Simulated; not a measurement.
input.yaml for ZnPd

```yaml
crystal:
  lattice:
    - [2.8910708883, 0.0, 0.0]
    - [0.0, 2.8910708883, 0.0]
    - [0.0, 0.0, 3.34912441]
  atoms:
    - { symbol: Zn, position: [0.5, 0.5, 0.5] }
    - { symbol: Pd, position: [0.0, 0.0, 0.0], spin: 4.0 }
total_charge: 0.1
basis:
  ecutwfc: 420
kpoints:
  mp_grid: { grid: [6, 6, 4] }
hamiltonian:
  xc: pbe
scf:
  occupations: { method: gaussian, width: 0.14 }
  lower_state_search: "off"
output:
  forces: true
  stress: true
  eigenvalues: true
  populations: true
magnetization:
  spin_polarized: true
  magnetic_field: 100
```

Command:

```bash
dft run input.yaml --threads 1 --pin off --max-ram 1331MiB --backend cpu --events-out ev --progress --plain --runs-dir out
```

From the log (HF is the Harris–Foulkes energy, dr2 the density residual in eV):

```text
Pseudopotential: Zn, paw, valence charge 12, recommended cutoff 420 eV (normal)
Pseudopotential: Pd, paw, valence charge 18, recommended cutoff 420 eV (normal)
Crystal: 2 atoms, lattice volume = 27.993 Å³
Basis set: ecut = 420 eV, 543 PW (Γ), exchange–correlation on 40×40×48 points (8 copies of the dense FFT grid, shifted against one another)
Bands: 21, of which v1, the nominal top of the filled ones, is band 15 counted from 1 (14 counted from 0)
Symmetry: 16 space group operations
Space group: P4/mmm (ITA 123), of the structure as read, at distance tolerance 3.0e-5 Å
k-points: 30 of 144
Initial density: superposition of atomic densities
Starting moments: Σ|m| = 4 μB on 1 of 2 sites
Magnetic field: 100 T along the axis of the moments, on the spin alone (5.7884 meV per μB along it)
SCF iter   1: HF=-10293.706328 eV  Δρ=2.26e-1 (↑2.26e-1 ↓1.11e-1) dr2=6.64e0  dr2_m=6.94e0  M=0.673 μB ∫|m|=1.020 μB
SCF iter   2: HF=-10293.571977 eV  Δρ=1.53e-1 (↑1.53e-1 ↓1.10e-1) dr2=1.25e0  dr2_m=4.31e0  M=0.411 μB ∫|m|=0.719 μB
SCF iter   3: HF=-10293.895285 eV  Δρ=1.04e-1 (↑1.03e-1 ↓1.04e-1) dr2=6.78e-2  dr2_m=2.71e0  M=0.212 μB ∫|m|=0.477 μB
SCF iter   4: HF=-10294.237088 eV  Δρ=7.99e-2 (↑7.54e-2 ↓7.99e-2) dr2=1.01e-2  dr2_m=1.54e0  M=0.151 μB ∫|m|=0.352 μB
   ...
SCF iter  16: F=-10294.680898 eV  HF=-10294.680898 eV  Δρ=1.19e-7 (↑1.02e-7 ↓1.19e-7) dr2=1.29e-12  dr2_m=2.88e-12  M=0.006 μB ∫|m|=0.006 μB
SCF iter  17: F=-10294.680898 eV  HF=-10294.680898 eV  Δρ=1.23e-8 (↑1.01e-8 ↓1.23e-8) dr2=6.32e-15  dr2_m=2.97e-14  M=0.006 μB ∫|m|=0.006 μB
SCF iter  18: F=-10294.680898 eV  HF=-10294.680898 eV  Δρ=2.13e-9 (↑2.13e-9 ↓1.57e-9) dr2=2.85e-15  dr2_m=4.50e-16  M=0.006 μB ∫|m|=0.006 μB
SCF 1 converged in 18 iterations: F = -10294.680898 eV  dr2 = 2.85e-15
SCF converged after 18 iterations
Magnetization: 0.0059 μB (14.9529 up, 14.9471 down)
Absolute magnetization: 0.0059 μB (∫|ρ↑−ρ↓|, with the PAW one-centre terms)
Per-site moments (μB) at R_I (Å): [(0.0010, 1.0900), (0.0027, 1.0900)]
Free energy (F): -10294.680898 eV
E sigma→0 (E₀):  -10294.676874 eV
Entropy (-TS):   -0.008049 eV (-4.024 meV/atom)
Fermi energy:    16.477533 eV
--- Forces (eV/Å), atoms counted from 1 ---
  atom   1  Zn     0.00000000     0.00000000     0.00000000
  atom   2  Pd    -0.00000000     0.00000000     0.00000000
--- Stress (GPa, compression-positive) ---
        4.273321       0.000000       0.000000
        0.000000       4.273321       0.000000
        0.000000       0.000000       3.854198
  P = ⅓ Tr σ = 4.1336 GPa (41.336 kbar)
```

The inputs are trials, many of them unsound on purpose. Their numbers show the effect of the settings and aren't properties of the material. The charged cell sits in a uniform compensating background. The starting moments weren't kept.

Cost: of two timed runs behind this (PBE single point; inputs of 2 atoms), the shorter took 2.4 s of wall time and the longer 8.9 s, on one thread (processor not recorded). The program was a development build.
